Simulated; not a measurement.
**TaNi3 under changes of volume**

One of the cells (12.259 Å³/atom); the others are scaled copies at fixed shape and fractional positions:

```
Ta Ni
1.0
    -1.81350    1.81350    3.72750
     1.81350   -1.81350    3.72750
     1.81350    1.81350   -3.72750
Ta Ni
1 3
Direct
  0.00000 0.00000 0.00000
  0.50000 0.50000 0.00000
  0.25000 0.75000 0.50000
  0.75000 0.25000 0.50000
```

| Quantity | Value |
| --- | --- |
| Program | unnamed code |
| Functional | PBEsol |
| Potentials or basis | all-electron LAPW, scalar-relativistic |
| Cutoff | 317 eV (chosen from the basis error) |
| Basis error allowed | 0.001 eV/atom |
| k mesh | 10 × 10 × 10 |
| Occupations | fermi-dirac, width 0.05 eV |
| Spin | collinear spin, ferromagnetic start |
| Starting moments | [0.0, 1.0, 1.0, 1.0] μB |

```tsv
volume (Å³/atom)	energy over the lowest point (meV/atom)	pressure (GPa)
11.523	9.07	8.6
11.769	0.42	2.9
12.014	0.00	-2.2
12.259	6.93	-6.7
12.504	20.43	-10.8
12.749	39.78	-14.4
12.994	?	?
```

Task: What does the run at 12.994 Å³/atom give?

Result: Energy over the lowest point 64.35 meV/atom; pressure -17.6 GPa.

Worked out: A Birch-Murnaghan fit of order 3 (a polynomial in V^(-2/3)) to the other rows has its minimum at 11.90 Å³/atom with B0 = V·E''(V) = 245 GPa and B' = 4.4 at fixed shape and positions, which overstates the stiffness. It gives 64.40 meV/atom at 12.994 Å³/atom, against the run's 64.35, and -dE/dV = -17.7 GPa, against -17.6.

Energies are extrapolated to zero smearing.

Caveats: the starting moments weren't kept.

Time and hardware: 7 timed runs behind this (PBEsol single point; inputs of 4 atoms) took 80 to 83 s of wall time each (median 81 s), on 4 threads of Arm Neoverse V1. Launch command: `dft run input.yaml --threads 4 --pin off --max-ram 12288MiB --backend cpu --events-out ev --progress --plain --runs-dir out`. The hosts were shared with other jobs. The program was a development build.
